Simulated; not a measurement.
input.yaml:

```yaml
crystal:
  lattice:
    - [2.7358600408, 1.5795495311, 4.3832441598]
    - [-2.7358600408, 1.5795495311, 4.3832441598]
    - [0.0, -3.159099062, 4.3832441598]
  atoms:
    - { symbol: La, position: [0.25, 0.25, 0.25] }
    - { symbol: La, position: [0.75, 0.75, 0.75] }
    - { symbol: Ni, position: [0.0, 0.0, 0.0], spin: 3.0 }
    - { symbol: Ni, position: [0.5, 0.5, 0.5], spin: 3.0 }
    - { symbol: O, position: [0.7967, 0.7033, 0.25] }
    - { symbol: O, position: [0.25, 0.7967, 0.7033] }
    - { symbol: O, position: [0.7033, 0.25, 0.7967] }
    - { symbol: O, position: [0.2033, 0.2967, 0.75] }
    - { symbol: O, position: [0.75, 0.2033, 0.2967] }
    - { symbol: O, position: [0.2967, 0.75, 0.2033] }
basis:
  ecutwfc: 420
  ecutrho_ratio: 4
kpoints:
  mp_grid: { grid: [4, 4, 4] }
hamiltonian:
  xc: pbe
  hubbard: { sites: [{ species: Ni, l: d, u_eff: 6.2 }] }
scf:
  occupations: { method: gaussian, width: 0.05 }
  lower_state_search: "off"
output:
  forces: true
  stress: true
  eigenvalues: true
  populations: true
  hubbard: { sites: [{ species: La, l: f }, { species: Ni, l: d }] }
magnetization:
  spin_polarized: true
checkpoint:
  read: start.run
```

Launched as:
```sh
dft run input.yaml --threads 4 --pin off --max-ram 8192MiB --backend cpu --events-out ev --progress --plain --runs-dir out
```

The folder start.run holds the converged state of an earlier run on the same cell, on a coarser mesh; the run starts from that state's density and uses only the symmetry operations that the state has.

The chain of runs began from a cell as deposited in COD, expanded in volume.

Output, machine lines left out:

```
La: projections on atomic orbitals take those of the free atom [Kr 4d10] 4f0 5s2 5p6 5d1 6s2, of charge +0.00 (hamiltonian.pseudopotentials.projection_atoms); the dataset's partial waves leave at most 1.9e-5 of an orbital's norm unspanned inside its sphere
Ni: projections on atomic orbitals take those of the free atom [Ne] 3s2 3p6 3d8 4s2, of charge +0.00 (hamiltonian.pseudopotentials.projection_atoms); the dataset's partial waves leave at most 1.6e-6 of an orbital's norm unspanned inside its sphere
O: projections on atomic orbitals take those of the free atom [He] 2s2 2p4, of charge +0.00 (hamiltonian.pseudopotentials.projection_atoms); the dataset's partial waves leave at most 1.9e-8 of an orbital's norm unspanned inside its sphere
Pseudopotentials: kind: paw
Pseudopotential: La, paw, valence charge 11, recommended cutoff 420 eV (normal), La.paw
Pseudopotential: Ni, paw, valence charge 18, recommended cutoff 420 eV (normal), Ni.paw
Pseudopotential: O, paw, valence charge 6, recommended cutoff 420 eV (normal), O.paw
Crystal: 10 atoms, lattice volume = 113.651 Å³
Basis set: ecut = 420 eV, 2193 PW (Γ), exchange–correlation on 80×80×80 points (8 copies of the dense FFT grid, shifted against one another)
Bands: 60, of which v1, the nominal top of the filled ones, is band 47 counted from 1 (46 counted from 0)
Symmetry: 12 space group operations
Space group: R-3c (ITA 167), of the structure as read, at distance tolerance 4.8e-5 Å
Magnetic group: BNS 167.103 (UNI 1333), of the structure as read, at distance tolerance 4.8e-5 Å
k-points: 13 of 64
Initial density: read from a saved state, or passed on in memory by an earlier SCF of this step, an earlier step, the calling program or the single point that the run made first
Starting moments: Σ|m| = 6 μB on 2 of 10 sites; this step starts from the density that it was given
Initial wavefunctions: pseudopotential atomic-orbital guess
Functional: x = pbe(κ = 0.804, μ = 0.21951), c = pbe(β = 0.06672)
iter 1 solved again at ethr=1.20e-6 eV; its pass at ethr=3.10e-3 eV (dr2=1.12e-3 eV) is discarded
```

```
SCF iter   1: F=—  HF=-27586.142744 eV  |F-HF|=—  |Δ(HF+E_count)|=         —  Δρ=1.86e-3 (↑1.86e-3 ↓5.67e-5)  dr2=1.06e-3  dr2_m=9.04e-4  M=2.000 μB ∫|m|=3.551 μB  β_m=0.30  ethr=1.20e-6  ⟨swp⟩=3.3  Hψ=9755  notcnv=0
SCF iter   2: F=—  HF=-27586.142860 eV  |F-HF|=—  |Δ(HF+E_count)|=   1.16e-4  Δρ=1.37e-3 (↑1.37e-3 ↓1.26e-4)  dr2=5.60e-4  dr2_m=5.27e-4  M=2.000 μB ∫|m|=3.550 μB  β_m=0.65  ethr=1.13e-6  ⟨swp⟩=1.2  Hψ=1573  notcnv=0
SCF iter   3: F=—  HF=-27586.143089 eV  |F-HF|=—  |Δ(HF+E_count)|=   2.28e-4  Δρ=3.50e-4 (↑3.50e-4 ↓2.45e-4)  dr2=2.28e-4  dr2_m=1.12e-5  M=2.000 μB ∫|m|=3.545 μB  β_m=0.52  ethr=5.95e-7  ⟨swp⟩=2.0  Hψ=2399  notcnv=0
SCF iter   4: F=—  HF=-27586.143037 eV  |F-HF|=—  |Δ(HF+E_count)|=   5.13e-5  Δρ=9.40e-5 (↑4.94e-5 ↓9.40e-5)  dr2=6.23e-6  dr2_m=2.08e-6  M=2.000 μB ∫|m|=3.544 μB  β_m=0.76  ethr=2.42e-7  ⟨swp⟩=2.0  Hψ=2710  notcnv=0
SCF iter   5: F=—  HF=-27586.143040 eV  |F-HF|=—  |Δ(HF+E_count)|=   2.34e-6  Δρ=4.14e-5 (↑1.40e-5 ↓4.14e-5)  dr2=1.06e-6  dr2_m=4.40e-7  M=2.000 μB ∫|m|=3.543 μB  β_m=0.88  ethr=6.63e-9  ⟨swp⟩=2.0  Hψ=2653  notcnv=0
SCF iter   6: F=—  HF=-27586.143042 eV  |F-HF|=—  |Δ(HF+E_count)|=   1.90e-6  Δρ=1.72e-5 (↑5.35e-6 ↓1.72e-5)  dr2=8.76e-8  dr2_m=8.75e-8  M=2.000 μB ∫|m|=3.543 μB  β_m=0.94  ethr=1.06e-10  ⟨swp⟩=5.1  Hψ=6790  notcnv=0
SCF iter   7: F=—  HF=-27586.143042 eV  |F-HF|=—  |Δ(HF+E_count)|=   6.13e-7  Δρ=9.59e-6 (↑4.40e-6 ↓9.59e-6)  dr2=1.29e-7  dr2_m=1.49e-8  M=2.000 μB ∫|m|=3.543 μB  β_m=0.97  ethr=9.32e-11  ⟨swp⟩=4.8  Hψ=5421  notcnv=0
SCF iter   8: F=-27586.143042 eV  HF=-27586.143042 eV  |F-HF|=1.07e-8  |Δ(HF+E_count)|=   1.06e-7  Δρ=3.96e-6 (↑3.76e-6 ↓3.96e-6)  dr2=3.27e-8  dr2_m=3.43e-9  M=2.000 μB ∫|m|=3.543 μB  ethr=9.32e-11  ⟨swp⟩=2.3  Hψ=5514  notcnv=0
```

```
SCF 1 converged in 8 iterations: F = -27586.143042 eV  dr2 = 3.27e-8
SCF converged after 8 iterations
Magnetization: 2.0000 μB (48.0000 up, 46.0000 down)
Absolute magnetization: 3.5422 μB (∫|ρ↑−ρ↓|, with the PAW one-centre terms)
Per-site moments (μB) at R_I (Å): [(0.00425, 1.02314), (0.00425, 1.02314), (1.30679, 0.79998), (1.30679, 0.79998), (-0.11717, 0.79998), (-0.11717, 0.79998), (-0.11717, 0.79998), (-0.11717, 0.79998), (-0.11717, 0.79998), (-0.11717, 0.79998)]
Free energy (F): -27586.143042 eV
E sigma→0 (E₀):  -27586.140136 eV
Entropy (-TS):   -0.005813 eV (-0.581 meV/atom)
Fermi energy:    12.667304 eV
--- Forces (eV/Å), atoms counted from 1 ---
  atom   1  La     0.00000000     0.00000000     0.00000000
  atom   2  La     0.00000000     0.00000000     0.00000000
  atom   3  Ni     0.00000000     0.00000000     0.00000000
  atom   4  Ni     0.00000000     0.00000000     0.00000000
  atom   5  O      0.21459886     0.00000000     0.00000000
  atom   6  O     -0.10729943     0.18584807     0.00000000
  atom   7  O     -0.10729943    -0.18584807     0.00000000
  atom   8  O     -0.21459886     0.00000000     0.00000000
  atom   9  O      0.10729943    -0.18584807     0.00000000
  atom  10  O      0.10729943     0.18584807     0.00000000
--- Stress (GPa, compression-positive) ---
        6.499872       0.000000       0.000000
        0.000000       6.499872       0.000000
        0.000000       0.000000       6.059796
  P = ⅓ Tr σ = 6.3532 GPa (63.532 kbar)
--- Löwdin populations: 10 sites ---
  site symbol       q [e]    m [muB]
     0     La     10.1246     0.0232
     1     La     10.1246     0.0232
     2     Ni     16.6759     1.3399
     3     Ni     16.6759     1.3399
     4      O      6.6832    -0.1243
     5      O      6.6832    -0.1243
     6      O      6.6832    -0.1243
     7      O      6.6832    -0.1243
     8      O      6.6832    -0.1243
     9      O      6.6832    -0.1243
--- Occupation matrices: 4 shells (run DFT+U table (all-electron-ortho-atomic); ε = 8.81e-3) ---
  La0 f_4F up     Tr n = 0.1295  λ = 0.011 0.011 0.011 0.012 0.028 0.028 0.030
  La0 f_4F dn     Tr n = 0.1259  λ = 0.010 0.010 0.010 0.012 0.027 0.027 0.029
  La1 f_4F up     Tr n = 0.1295  λ = 0.011 0.011 0.011 0.012 0.028 0.028 0.030
  La1 f_4F dn     Tr n = 0.1259  λ = 0.010 0.010 0.010 0.012 0.027 0.027 0.029
  Ni2 d_3D up     Tr n = 4.7634  λ = 0.887 0.887 0.996 0.997 0.997
  Ni2 d_3D dn     Tr n = 3.4210  λ = 0.218 0.218 0.995 0.995 0.995
  Ni3 d_3D up     Tr n = 4.7634  λ = 0.887 0.887 0.996 0.997 0.997
  Ni3 d_3D dn     Tr n = 3.4210  λ = 0.218 0.218 0.995 0.995 0.995
```

In short (PBE+U): pressure 6.4 GPa, gap on the mesh zero (metallic), site spin moments Ni 1.31; O -0.12 μB, largest force component 0.215 eV/Å.

Run time: 12 s on 4 threads of AMD EPYC 7R43 64-Core Processor (Zen 3), with other jobs on the host, peak memory 0.72 GiB.

Total energies depend on the potentials used, so only differences within one code and one set of settings carry meaning.

Open d and f shells can converge to several self-consistent states; this is the one that the run reached. Spin–orbit coupling, which matters for such heavy elements, is left out. Site moments are of spin, integrated over atomic spheres. The k-mesh is coarse, so small energy differences aren't converged.
